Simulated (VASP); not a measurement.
Crystal: HfS2.

```
Hf S
1.0
     3.63966    0.00000    0.00000
    -1.81983    3.15204    0.00000
     0.00000    0.00000    6.05556
Hf S
1 2
Direct
  0.00000 0.00000 0.00000
  0.33333 0.66667 0.23605
  0.66667 0.33333 0.76395
```

The cell is a database's computed one.

- Program: VASP 6.6.1
- Task: relaxation of cell and atoms
- Functional: optPBE-vdW
- Potentials or basis: VASP PAW PBE potentials, release 64 (Hf_pv, S)
- Cutoff: 600 eV
- k mesh: 8 × 8 × 5
- Occupations: fermi-dirac, width 0.05 eV
- Spin: no spin polarisation

At the start: pressure 2.0 GPa; volume 23.16 Å³/atom.

Q: Where does the relaxation end?

A: Over 15 steps the energy falls by 4.0 meV/atom; space group P-3m1 (No. 164, to 0.05 Å).

The path:
```
step  energy change (eV)  largest force (eV/Å)  pressure (GPa)  volume (Å³)
   1              0.0000                0.3638            2.02        69.47
   2              0.0085                0.3391           -2.76        72.45
   3             -0.0104                0.0539           -0.12        70.72
   4             -0.0104                0.0599           -0.08        70.69
   5             -0.0107                0.0466           -0.08        70.57
   6             -0.0110                0.0073            0.02        70.22
   7             -0.0112                0.0021           -0.02        70.14
   8             -0.0116                0.0285           -0.13        69.91
   9             -0.0114                0.0832           -0.34        69.43
  10             -0.0117                0.0444           -0.20        69.76
  11             -0.0119                0.0060            0.05        69.51
  12             -0.0119                0.0018            0.07        69.48
  13             -0.0119                0.0001            0.07        69.47
  14             -0.0120                0.0000            0.05        69.48
  15             -0.0120                0.0004            0.01        69.49
```

Final structure:
```yaml
crystal:
  lattice:
    - [3.65513, 0.00000, 0.00000]
    - [-1.82757, 3.16544, 0.00000]
    - [0.00000, 0.00000, 6.00627]
  atoms:
    - { symbol: Hf, position: [0.00000, 0.00000, 0.00000] }
    - { symbol: S, position: [0.33333, 0.66667, 0.24155] }
    - { symbol: S, position: [0.66667, 0.33333, 0.75845] }
```

Caveat: the PAW data sets were made with another functional, which shifts forces and pressure a little.

The optPBE-vdW cell relaxation behind this (3 atoms in its input) took 10 min (wall time) on one MPI rank of Intel Xeon 6975P-C (Granite Rapids). The command was `mpirun -np 1 vasp_std > vasp.out`. The host was shared, so the time is rough.
